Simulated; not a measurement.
# BaOsO3: from BaO and OsO2, part 2 of 3

Aim: the energy of forming BaOsO3 from BaO and OsO2. Each solid is relaxed by PAW and solved again at that cell by the other methods. The runs shown use PAW, LAPW and norm-conserving. Its runs: product relaxed (PAW); product (LAPW and norm-conserving); reactant 1 relaxed (PAW); reactant 1 (LAPW and norm-conserving); reactant 2 relaxed (PAW); reactant 2 (LAPW and norm-conserving).

DFT PBE; a Materials Project cell.

### 4 Product, LAPW

input.yaml

```yaml
crystal:
  lattice:
    - [4.0392266388, 0.0, 0.0]
    - [0.0, 4.0392266388, 0.0]
    - [0.0, 0.0, 4.0392266388]
  atoms:
    - { symbol: Ba, position: [0.0, 0.0, 0.0] }
    - { symbol: Os, position: [0.5, 0.5, 0.5], spin: 1.0 }
    - { symbol: O, position: [0.0, 0.5, 0.5] }
    - { symbol: O, position: [0.5, 0.0, 0.5] }
    - { symbol: O, position: [0.5, 0.5, 0.0] }
magnetization:
  spin_polarized: true
kpoints:
  mp_grid: { grid: [8, 8, 8] }
scf:
  occupations: { method: fermi_dirac, width: 0.05 }
hamiltonian:
  xc: pbe
  pseudopotentials: { kind: all_electron, lapw: { basis_error: 0.0005 } }
output:
  forces: true
  stress: true
  eigenvalues: true
```

Run with:

```bash
$ dft run input.yaml --threads 2 --pin off --max-ram 5120MiB --backend cpu --events-out ev --progress --plain --runs-dir out
```

What it wrote, shortened:

```text
LAPW: plane waves up to 11.176 Å⁻¹, error target 5.0e-4 eV per atom; small_component_spin mean_spin; O in spheres of 0.875 Å, 8 of its electrons in bands, Dirac shells []; Ba in spheres of 1.145 Å, 28 of its electrons in bands, Dirac shells []; Os in spheres of 1.145 Å, 48 of its [...]
Pseudopotentials: kind: all_electron
Pseudopotential: Ba, LAPW, valence charge 28, Koelling and Harmon's equation, gaussian nucleus
[...]
  atom   2  Os    -0.00000000     0.00000000     0.00000000
  atom   3  O     -0.00000000    -0.00000000     0.00000000
  atom   4  O      0.00000000    -0.00000000     0.00000000
  atom   5  O      0.00000000    -0.00000000     0.00000000
[...]
--- Stress (GPa, compression-positive) ---
        0.066866      -0.000000      -0.000000
       -0.000000       0.066866       0.000000
       -0.000000       0.000000       0.066866
  P = ⅓ Tr σ = 0.0669 GPa (0.669 kbar)
--- Band table (eV; the first three rows and the last of 70) ---
[...]
```

Wall time 56 s (2 threads of Intel Xeon 6975P-C (Granite Rapids), shared host); peak memory 1.2 GiB.

Result: pressure 0.07 GPa; no gap; spin moments Ba1 0.00, Os2 0.28, O3 0.04 μB.

### 5 Product, norm-conserving

input.yaml: that of step 4 with these lines changed.

```diff
@@ -19,3 +19,3 @@
   xc: pbe
-  pseudopotentials: { kind: all_electron, lapw: { basis_error: 0.0005 } }
+  pseudopotentials: { kind: nc }
 output:
```

Run with:

```bash
$ dft run input.yaml --threads 2 --pin off --max-ram 5120MiB --backend cpu --events-out ev --progress --plain --runs-dir out
```

What it wrote, shortened:

```text
[...]
Pseudopotentials: kind: nc
Pseudopotential: Ba, nc, valence charge 10, recommended cutoff 770 eV (normal), Ba.nc.paw
Pseudopotential: Os, nc, valence charge 16, recommended cutoff 1006.821291 eV (normal), Os.nc.paw
Pseudopotential: O, nc, valence charge 6, recommended cutoff 1240 eV (normal), O.nc.paw
Functional definition: PBE
[...]
Crystal: 5 atoms, lattice volume = 65.901 Å³
[...]
  atom   2  Os     0.00000000     0.00000000     0.00000000
  atom   3  O      0.00000000     0.00000000     0.00000000
  atom   4  O     -0.00000000    -0.00000000     0.00000000
  atom   5  O     -0.00000000     0.00000000     0.00000000
[...]
--- Stress (GPa, compression-positive) ---
       -0.009112       0.000000      -0.000000
        0.000000      -0.009112       0.000000
        0.000000       0.000000      -0.009112
  P = ⅓ Tr σ = -0.0091 GPa (-0.091 kbar)
--- Band table (eV; the first three rows and the last of 70) ---
[...]
```

Run time: 13 s. Hardware: 2 threads of Intel Xeon 6975P-C (Granite Rapids), shared host; peak memory 0.76 GiB.

Result: pressure -0.01 GPa; no gap; spin moments Ba1 0.00, Os2 0.20, O3 0.04 μB.

### 6 Reactant 1 relaxed, PAW

input.yaml

```yaml
crystal:
  lattice:
    - [0.0, 2.75, 2.75]
    - [2.75, 0.0, 2.75]
    - [2.75, 2.75, 0.0]
  atoms:
    - { symbol: Ba, position: [0.0, 0.0, 0.0] }
    - { symbol: O, position: [0.5, 0.5, 0.5] }
kpoints:
  mp_grid: { grid: [9, 9, 9] }
scf:
  occupations: { method: fermi_dirac, width: 0.02 }
hamiltonian:
  xc: pbe
  pseudopotentials: { kind: paw }
output:
  forces: true
  stress: true
  eigenvalues: true
relax:
  f_tol: 0.005
  max_steps: 50
  cell: {}
```

Run with:

```bash
$ dft run input.yaml --threads 2 --pin off --max-ram 5120MiB --backend cpu --events-out ev --progress --plain --runs-dir out
```

What it wrote, shortened:

```text
[...]
Pseudopotentials: kind: paw
Pseudopotential: Ba, paw, valence charge 10, recommended cutoff 420 eV (normal)
Pseudopotential: O, paw, valence charge 6, recommended cutoff 420 eV (normal)
Functional definition: PBE
[...]
Crystal: 2 atoms, lattice volume = 41.594 Å³
Basis set: ecut = 420 eV, 869 PW (Γ), exchange–correlation on 54×54×54 points (8 copies of the dense FFT grid, shifted against one another)
[...]
relax step   4: F+E_penalty+E_count = -6519.54277296 eV  Δ(F+E_penalty+E_count) = -4.718e-4 eV  max|allowed force component| = 6.426e-30 eV/Å  Δτ_max = 0.0000 Å  P = -0.017 GPa  Ω = 43.209 Å³  energy of the carried Pulay correction = -2.828e-3 eV  (6 SCF iters, dr2 threshold 2.00e-7 eV, accepted)
[...]
SCF iter   4: F=—  HF=-6519.546281 eV  |F-HF|=—  |Δ(HF+E_count)|=   2.29e-6  Δρ=2.18e-6  dr2=1.10e-9  ethr=3.80e-10  ⟨swp⟩=2.0  Hψ=666  notcnv=0
[...]
```

### 7 More of the same log: reactant 1 relaxed, PAW files

The log, continued:

```text
SCF iter   5: F=-6519.546281 eV  HF=-6519.546281 eV  |F-HF|=7.28e-12  |Δ(HF+E_count)|=   3.50e-9  Δρ=2.08e-7  dr2=1.24e-11  ethr=6.87e-12  ⟨swp⟩=2.4  Hψ=641  notcnv=0
SCF iter   6: F=-6519.546281 eV  HF=-6519.546281 eV  |F-HF|=9.09e-13  |Δ(HF+E_count)|=  8.19e-12  Δρ=2.28e-8  dr2=1.58e-13  ethr=1.00e-12  ⟨swp⟩=4.7  Hψ=1896  notcnv=0
SCF 5 converged in 6 iterations: F = -6519.546281 eV  dr2 = 1.58e-13
relax step   5: F+E_penalty+E_count = -6519.54628120 eV  Δ(F+E_penalty+E_count) = -3.508e-3 eV  max|allowed force component| = 9.179e-30 eV/Å  Δτ_max = 0.0000 Å  P = +0.125 GPa  Ω = 43.209 Å³  stress off target by 1.25e-1 GPa  SCF on the basis re-selected at this cell (its energy is not comparable with the rows above)  (6 SCF iters)
basis re-selected at this cell: Δ(F+E_penalty+E_count) = -3.508e-3 eV, ΔP = +0.142 GPa vs the last step (what re-selecting the basis moved, of the pressure what is left beyond the Pulay correction that the steps carried, after the strain that the cell walked since its last selection, with what the two solves' SCF thresholds leave and, on support functions, any second-order correction that the steps lacked; it is no measure of the basis error at this ecutwfc). This SCF's stress stands 1.25e-1 GPa from its target on what of the cell is left free (relax.cell.stress_tol is 5.00e-2 GPa) and its largest allowed force component is 9.18e-30 eV/Å (relax.f_tol is 5.00e-3 eV/Å): not within both, so this SCF does not close the relaxation
Crystal: 2 atoms, lattice volume = 43.280 Å³
iter 1 solved again at ethr=4.40e-9 eV; its pass at ethr=3.10e-3 eV (dr2=7.03e-7 eV) is discarded
SCF iter   1: F=—  HF=-6519.546187 eV  |F-HF|=—  |Δ(HF+E_count)|=         —  Δρ=5.14e-5  dr2=5.66e-7  ethr=4.40e-9  ⟨swp⟩=2.5  Hψ=3673  notcnv=0
preconditioner: auto → none  [insulator: Δε(μ)=2.179 eV  Ē_g=13.218 eV  σ=0.020 eV  W_gap=1.00  n_scr=14 (ndim 8)  ℏωp=21.1 eV  f_vac=0.000  D(μ)=0.00/eV (n_scr^D=0)  ε∞_Penn≈3.6]
SCF iter   2: F=—  HF=-6519.546187 eV  |F-HF|=—  |Δ(HF+E_count)|=   5.61e-8  Δρ=2.30e-5  dr2=1.32e-7  ethr=3.54e-9  ⟨swp⟩=2.3  Hψ=582  notcnv=0
iter 3 did not close the SCF: its close was put off for the readings that it lacked (scf_convergence_deferred on its scf_iter line)
SCF iter   3: F=-6519.546187 eV  HF=-6519.546187 eV  |F-HF|=2.20e-9  |Δ(HF+E_count)|=   2.49e-7  Δρ=4.06e-6  dr2=9.29e-9  ethr=8.24e-10  ⟨swp⟩=2.1  Hψ=653  notcnv=0
iter 4 did not close the SCF: its close was put off for the readings that it lacked (scf_convergence_deferred on its scf_iter line)
SCF iter   4: F=-6519.546187 eV  HF=-6519.546187 eV  |F-HF|=2.55e-11  |Δ(HF+E_count)|=   3.28e-9  Δρ=8.52e-7  dr2=1.43e-10  ethr=5.80e-11  ⟨swp⟩=2.4  Hψ=614  notcnv=0
iter 5 did not close the SCF: its close was put off for the readings that it lacked (scf_convergence_deferred on its scf_iter line)
SCF iter   5: F=-6519.546187 eV  HF=-6519.546187 eV  |F-HF|=9.09e-13  |Δ(HF+E_count)|=  3.46e-11  Δρ=6.36e-8  dr2=1.27e-12  ethr=1.00e-12  ⟨swp⟩=2.5  Hψ=689  notcnv=0
SCF iter   6: F=-6519.546187 eV  HF=-6519.546187 eV  |F-HF|=0.00e0  |Δ(HF+E_count)|=  3.64e-12  Δρ=1.28e-8  dr2=3.85e-14  ethr=1.00e-12  ⟨swp⟩=1.1  Hψ=984  notcnv=0
SCF 6 converged in 6 iterations: F = -6519.546187 eV  dr2 = 3.85e-14
relax step   6: F+E_penalty+E_count = -6519.54618718 eV  Δ(F+E_penalty+E_count) = +9.402e-5 eV  max|allowed force component| = 3.090e-29 eV/Å  Δτ_max = 0.0000 Å  P = +0.009 GPa  Ω = 43.280 Å³  energy of the carried Pulay correction = -1.235e-4 eV  (6 SCF iters, dr2 threshold 3.89e-8 eV, accepted)
iter 1 solved again at ethr=8.67e-6 eV; its pass at ethr=3.10e-3 eV (dr2=1.39e-3 eV) is discarded
SCF iter   1: F=—  HF=-6519.546363 eV  |F-HF|=—  |Δ(HF+E_count)|=         —  Δρ=1.78e-5  dr2=7.03e-8  ethr=8.67e-6  ⟨swp⟩=2.1  Hψ=4285  notcnv=0
eigensolver tolerance schedule: the retry pair's looser diagonalisation over-reported the residual by 19727.72 of it (diagonalisation noise at an unbounded share of the residual, at the tolerance the schedule requests for it); recorded, not acted on — ethr = c·dr2/N_el stays at c = 1.0e-1
preconditioner: auto → none  [insulator: Δε(μ)=2.178 eV  Ē_g=13.218 eV  σ=0.020 eV  W_gap=1.00  n_scr=14 (ndim 8)  ℏωp=21.1 eV  f_vac=0.000  D(μ)=0.00/eV (n_scr^D=0)  ε∞_Penn≈3.6]
SCF iter   2: F=—  HF=-6519.546362 eV  |F-HF|=—  |Δ(HF+E_count)|=   4.24e-7  Δρ=9.95e-6  dr2=3.95e-8  ethr=4.39e-10  ⟨swp⟩=2.9  Hψ=872  notcnv=0
SCF iter   3: F=—  HF=-6519.546362 eV  |F-HF|=—  |Δ(HF+E_count)|=   3.31e-9  Δρ=5.57e-6  dr2=8.30e-9  ethr=2.47e-10  ⟨swp⟩=1.1  Hψ=428  notcnv=0
SCF iter   4: F=—  HF=-6519.546362 eV  |F-HF|=—  |Δ(HF+E_count)|=   4.31e-9  Δρ=3.07e-6  dr2=5.22e-9  ethr=5.19e-11  ⟨swp⟩=2.7  Hψ=663  notcnv=0
SCF iter   5: F=—  HF=-6519.546362 eV  |F-HF|=—  |Δ(HF+E_count)|=  8.95e-10  Δρ=1.68e-6  dr2=1.54e-9  ethr=3.26e-11  ⟨swp⟩=1.0  Hψ=420  notcnv=0
SCF iter   6: F=—  HF=-6519.546362 eV  |F-HF|=—  |Δ(HF+E_count)|=  2.89e-10  Δρ=5.93e-7  dr2=1.99e-10  ethr=9.60e-12  ⟨swp⟩=1.9  Hψ=476  notcnv=0
SCF iter   7: F=—  HF=-6519.546362 eV  |F-HF|=—  |Δ(HF+E_count)|=  3.91e-11  Δρ=1.94e-7  dr2=2.09e-11  ethr=1.24e-12  ⟨swp⟩=2.2  Hψ=514  notcnv=0
SCF iter   8: F=-6519.546362 eV  HF=-6519.546362 eV  |F-HF|=3.64e-12  |Δ(HF+E_count)|=  4.55e-12  Δρ=6.32e-8  dr2=2.14e-12  ethr=1.00e-12  ⟨swp⟩=5.1  Hψ=1682  notcnv=0
SCF 7 converged in 8 iterations: F = -6519.546362 eV  dr2 = 2.14e-12
relax step   7: F+E_penalty+E_count = -6519.54636218 eV  Δ(F+E_penalty+E_count) = -1.750e-4 eV  max|allowed force component| = 3.425e-29 eV/Å  Δτ_max = 0.0000 Å  P = +0.011 GPa  Ω = 43.280 Å³  stress off target by 1.13e-2 GPa  SCF on the basis re-selected at this cell (its energy is not comparable with the rows above)  (8 SCF iters)
basis re-selected at this cell: Δ(F+E_penalty+E_count) = -1.750e-4 eV, ΔP = +0.003 GPa vs the last step (what re-selecting the basis moved, of the pressure what is left beyond the Pulay correction that the steps carried, after the strain that the cell walked since its last selection, with what the two solves' SCF thresholds leave and, on support functions, any second-order correction that the steps lacked; it is no measure of the basis error at this ecutwfc). This SCF's stress stands 1.13e-2 GPa from its target on what of the cell is left free (relax.cell.stress_tol is 5.00e-2 GPa) and its largest allowed force component is 3.42e-29 eV/Å (relax.f_tol is 5.00e-3 eV/Å): within both
SCF converged after 8 iterations
Free energy (F): -6519.546362 eV
Harris-Foulkes:  -6519.546362 eV  (|F-HF|=3.64e-12)
Internal energy: -6519.546362 eV  (E = F + TS)
E sigma→0 (E₀):  -6519.546362 eV
Fermi energy:    9.402916 eV
--- Per-component energies (eV) ---
  E_band       = -18.406939
  E_kinetic    = 344.409535
  E_local      = -569.933814  (includes V_loc(G=0)·N_el)
  E_nonlocal   = 104.961357
  E_hartree    = 202.612818
  E_xc         = -243.808770
  E_vxc        = -232.287228  (∫ρ·V_xc dr)
  E_paw        = -5383.345838  (= ΣΔE_a)
  E_vpaw       = -70.784783  (= ΣTr[D̂ρ^β])
  E_aug_tail   = 0.002381  (compensation charges beyond the density's cutoff)
  E_ewald      = -974.444032
  E_smearing   = -0.000000  (= −TS)
  E_closure    = 0.000000  (closes the sum)
  Σ components = -6519.546362   (vs F -6519.546362, Δ=0.00e0)
--- Forces (eV/Å), atoms counted from 1 ---
  atom   1  Ba     0.00000000    -0.00000000     0.00000000
  atom   2  O     -0.00000000     0.00000000    -0.00000000
  max |Σ_I F_I| component: 6.61e-29 eV/Å
--- Stress (GPa, compression-positive) ---
        0.011345      -0.000000      -0.000000
       -0.000000       0.011345      -0.000000
       -0.000000      -0.000000       0.011345
  P = ⅓ Tr σ = 0.0113 GPa (0.113 kbar)
--- Band table (eV; the first three rows and the last of 35) ---
  k-point 0: bands = ["-17.4797", "-6.6259", "-2.0332", "-2.0332", "-2.0332", "7.9378", "7.9378", "7.9378", "11.8544", "13.0904", "13.0904", "13.0904"]
  k-point 1: bands = ["-17.4529", "-6.7047", "-2.0635", "-2.0472", "-2.0472", "7.6897", "7.7999", "7.7999", "12.3596", "12.9112", "13.2940", "13.2940"]
  k-point 2: bands = ["-17.3839", "-6.9049", "-2.1362", "-2.0820", "-2.0820", "7.1888", "7.4820", "7.4820", "12.7109", "13.6625", "13.8646", "13.8646"]
  k-point 34: bands = ["-17.1781", "-6.9853", "-3.0327", "-2.9448", "-2.1249", "7.0689", "8.0228", "8.0998", "12.4632", "13.4191", "15.2246", "17.3346"]
--- Relaxed structure (5 steps of the walk, 4 accepted, 2 SCFs on fresh bases) ---
  F+E_penalty+E_count = -6519.54636218 eV   max|allowed force component| = 3.425e-29 eV/Å   (the final SCF, on the basis selected at the relaxed cell)
  cell:  # Å, volume = 43.2796 Å³
    - [-4.7769111105785704e-35, 2.7866620691748545, 2.7866620691748545]
    - [2.7866620691748545, 8.630286363690801e-34, 2.7866620691748545]
    - [2.7866620691748545, 2.7866620691748545, -1.4649194594574808e-34]
  atoms:
    - { symbol: Ba, position: [5.342808059752298e-47, -5.553000755983548e-47, -5.859089010298108e-47] }
    - { symbol: O, position: [0.5000000000000001, 0.5000000000000001, 0.5000000000000001] }
```

Wall time 2.8 s (2 threads of Intel Xeon 6975P-C (Granite Rapids), shared host); peak memory 0.38 GiB.

The steps of the relaxation:

```
step  energy from step 1 (eV/cell)  largest force component (eV/Å)  pressure (GPa)  volume (Å³)
   1                        0.0000                          0.0000            3.02        41.59
  2x                        0.0459                          0.0000           -4.74        46.52
   3                       -0.0114                          0.0000           -0.31        43.38
   4                       -0.0118                          0.0000           -0.02        43.21
   5                       -0.0153                          0.0000            0.12        43.21
   6                       -0.0152                          0.0000            0.01        43.28
   7                       -0.0154                          0.0000            0.01        43.28
```

Step 1 is the start. Steps 5, 7 repeat the geometry before on a plane-wave basis chosen anew for that cell, so the energy can jump there without any move; the table keeps such jumps. 1 step was tried and not accepted (marked x).

| input's cell | before | after | change |
| --- | --- | --- | --- |
| a (Å) | 3.889 | 3.941 | +1.3 % |
| b (Å) | 3.889 | 3.941 | +1.3 % |
| c (Å) | 3.889 | 3.941 | +1.3 % |
| volume (Å³/atom) | 20.80 | 21.64 | +4.1 % |

Result: pressure 0.01 GPa; gap on the k mesh 2.18 eV (an odd mesh misses the zone boundary).

### 8 Reactant 1, LAPW

input.yaml

```yaml
crystal:
  lattice:
    - [0.0, 2.7866620692, 2.7866620692]
    - [2.7866620692, 0.0, 2.7866620692]
    - [2.7866620692, 2.7866620692, 0.0]
  atoms:
    - { symbol: Ba, position: [0.0, 0.0, 0.0] }
    - { symbol: O, position: [0.5, 0.5, 0.5] }
kpoints:
  mp_grid: { grid: [9, 9, 9] }
scf:
  occupations: { method: fermi_dirac, width: 0.02 }
hamiltonian:
  xc: pbe
  pseudopotentials: { kind: all_electron, lapw: { basis_error: 0.0005 } }
output:
  forces: true
  stress: true
  eigenvalues: true
```

Run with:

```bash
$ dft run input.yaml --threads 2 --pin off --max-ram 5120MiB --backend cpu --events-out ev --progress --plain --runs-dir out
```

What it wrote, shortened:

```text
LAPW: plane waves up to 7.413 Å⁻¹, error target 5.0e-4 eV per atom; small_component_spin mean_spin; O in spheres of 1.320 Å, 6 of its electrons in bands, Dirac shells []; Ba in spheres of 1.467 Å, 28 of its electrons in bands, Dirac shells []
[...]
Pseudopotentials: kind: all_electron
Pseudopotential: Ba, LAPW, valence charge 28, Koelling and Harmon's equation, gaussian nucleus
[...]
Fermi energy:    12.096525 eV
[...]
--- Forces (eV/Å), atoms counted from 1 ---
  atom   1  Ba     0.00000000    -0.00000000     0.00000000
  atom   2  O     -0.00000000    -0.00000000    -0.00000000
[...]
--- Stress (GPa, compression-positive) ---
        0.019577      -0.000000      -0.000000
       -0.000000       0.019577      -0.000000
       -0.000000      -0.000000       0.019577
  P = ⅓ Tr σ = 0.0196 GPa (0.196 kbar)
--- Band table (eV; the first three rows and the last of 35) ---
[... band rows left out ...]
[...]
```

Run time: 2.4 s. Hardware: 2 threads of Intel Xeon 6975P-C (Granite Rapids), shared host; peak memory 0.35 GiB.

Result: pressure 0.02 GPa; gap on the k mesh 2.18 eV (an odd mesh misses the zone boundary).

### 9 Reactant 1, norm-conserving

input.yaml: that of step 8 with these lines changed.

```diff
@@ -14,3 +14,3 @@
   xc: pbe
-  pseudopotentials: { kind: all_electron, lapw: { basis_error: 0.0005 } }
+  pseudopotentials: { kind: nc }
 output:
```

Run with:

```bash
$ dft run input.yaml --threads 2 --pin off --max-ram 5120MiB --backend cpu --events-out ev --progress --plain --runs-dir out
```

What it wrote, shortened:

```text
[...]
Pseudopotentials: kind: nc
Pseudopotential: Ba, nc, valence charge 10, recommended cutoff 770 eV (normal), Ba.nc.paw
Pseudopotential: O, nc, valence charge 6, recommended cutoff 1240 eV (normal), O.nc.paw
Functional definition: PBE
[...]
Crystal: 2 atoms, lattice volume = 43.280 Å³
Basis set: ecut = 1240 eV, 4285 PW (Γ), exchange–correlation on 96×96×96 points (8 copies of the dense FFT grid, shifted against one another)
[...]
  atom   2  O      0.00000000     0.00000000    -0.00000000
[...]
--- Stress (GPa, compression-positive) ---
       -0.017425      -0.000000       0.000000
        0.000000      -0.017425       0.000000
        0.000000      -0.000000      -0.017425
  P = ⅓ Tr σ = -0.0174 GPa (-0.174 kbar)
--- Band table (eV; the first three rows and the last of 35) ---
  k-point 0: bands = ["-17.4322", "-6.5488", "-1.9742", "-1.9742", "-1.9742", "8.0014", "8.0014", "8.0014", "11.9160", "13.1560", "13.1560", "13.1560"]
[...]
```

It took 1.5 s on 2 threads of Intel Xeon 6975P-C (Granite Rapids), shared host; peak memory 0.43 GiB.

Read from it: pressure -0.02 GPa; gap on the k mesh 2.18 eV (an odd mesh misses the zone boundary).

(Continued in part 3 of 3.)
